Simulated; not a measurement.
In3GaN4: energy along a strain

In3GaN4, P3m1, a = 3.455 Å, c = 11.249 Å. The structure is a Materials Project entry; whether it is the stable form wasn't checked. The program: r2SCAN, PAW, 500 eV, Γ-centred 12×12×4 mesh on 8 atoms, Gaussian smearing 0.03 eV; no spin polarisation. Cell vectors (Å): 3.455 0.000 0.000; -1.728 2.992 0.000; 0.000 0.000 11.249. The cell is strained by x per cent times the pattern (0 1 0 0 0 0) in the order xx yy zz yz xz xy (engineering shears), with fractional coordinates held. y is the free energy over the start, V0 = 14.537 Å³/atom.

```tsv
x (%)	y (meV/atom)
-4.00	24.29
-2.00	?
0.00	0.00
1.00	1.33
3.00	11.37
4.00	19.70
```

**Question.** Fit y = c2 x² + c3 x³ to the other rows, get the stiffness along the pattern, and predict the missing energy.

**Answer.** Least squares on the rows shown. y = 1.3742 x² − 0.035950 x³. The clamped-ion stiffness p·C·p = 2 × 13.74 eV × 160.2 / 14.537 Å³ = 303 GPa, which is C22 in these axes. At x = -2.00 the fit asked for gives 5.78 meV/atom. The run gave 5.76 meV/atom, so the fit is 0.02 meV/atom too high, within twice the rms miss on the fitted rows (0.02 meV/atom).

The energy rises faster in compression than in extension: 24.29 meV/atom at -4.00 % against 19.70 meV/atom at 4.00 %. The negative cubic term expresses this asymmetry. Shortening the metal–nitrogen bonds runs into steep closed-shell and Pauli repulsion, while stretching them weakens the polar covalent attraction more gradually.

The stiffness of 303 GPa reflects short, strong bonds to nitrogen, whose compact 2p shell overlaps well with the cation s and p orbitals. Because the fractional coordinates follow the cell, the softer In–N bonds can't take up a larger share of the strain than the Ga–N bonds, nor can bond angles adjust freely. Internal relaxation can only lower this stiffness or leave it unchanged, so 303 GPa is an upper bound on the relaxed-ion value within the same method. Trigonal symmetry makes C11 equal to C22, but the cubic coefficient needn't carry over to strain along x. The withheld point lies inside the fitted range, so its close agreement supports interpolation, not extrapolation to larger strains.

Run times: 6 of the runs behind this (r2SCAN single point; inputs of 8 atoms) needed 88 s to 2.2 min of wall time each (median 1.7 min), on 2 threads of Arm Neoverse V1 or Intel Xeon at 2.5 GHz (Skylake/Cascade Lake). Launch command: `dft run input.yaml --threads 2 --pin off --max-ram 5120MiB --backend cpu --events-out ev --progress --plain --runs-dir out`. The hosts were shared with other jobs. The program was a development build.
